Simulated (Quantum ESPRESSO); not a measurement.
# BiO in Quantum ESPRESSO: the effect of functional

Crystal: BiO.

```
Bi O
1.0
     1.99990    1.15464    3.12233
    -1.99990    1.15464    3.12233
     0.00000   -2.30928    3.12233
Bi O
1 1
Direct
  0.00727 0.00727 0.00727
  0.26773 0.26773 0.26773
```

The cell comes from a database or a generator and needn't be the stable form of this composition.

Alike in all runs:

```yaml
Program: Quantum ESPRESSO 7.5
Task: phonons
Cutoff: 1143 eV
Density_cutoff: 4572 eV
k_mesh: 7 × 7 × 7
Occupations: cold, width 0.2 eV
Spin: no spin polarisation
```

Each run relaxes the cell or the atoms first.

```csv
functional,potentials or basis,relaxed volume (Å³/atom),highest phonon frequency (cm⁻¹)
LDA,PseudoDojo 0.4.1 SR LDA standard,20.10,183
PBE,PseudoDojo 0.4.1 SR PBE standard,21.74,157
PBEsol,PseudoDojo 0.4.1 SR PBEsol standard,20.72,180
RPBE,PseudoDojo 0.4.1 SR PBE standard,?,?
WC,PseudoDojo 0.4.1 SR PBE standard,20.75,183
PW91,PseudoDojo 0.4.1 SR PBE standard,21.71,174
vdW-DF-cx,PseudoDojo 0.4.1 SR PBE standard,20.52,172
```

**Question.** What does the run with functional RPBE give?

**Answer.** Relaxed volume 22.32 Å³/atom; highest phonon frequency 132 cm⁻¹.

Caveats: the mesh is thin for the phonons of a metal; an odd number of electrons without spin polarisation forces a metal; a magnetic or distorted state may lie lower; the potentials were made for another functional, which shifts forces and pressure (some runs).

Wall time of the runs: PW91 phonon run, 7.8 min; LDA phonon run, 8 min; PBE phonon run, 8.1 min; WC phonon run, 8.1 min; PBEsol phonon run, 8.2 min; RPBE phonon run, 8.8 min; vdW-DF-cx phonon run, 11 min. They ran on 4 MPI ranks of Arm Neoverse V1. This isn't a like-for-like benchmark. The hosts were shared, so the times are rough.
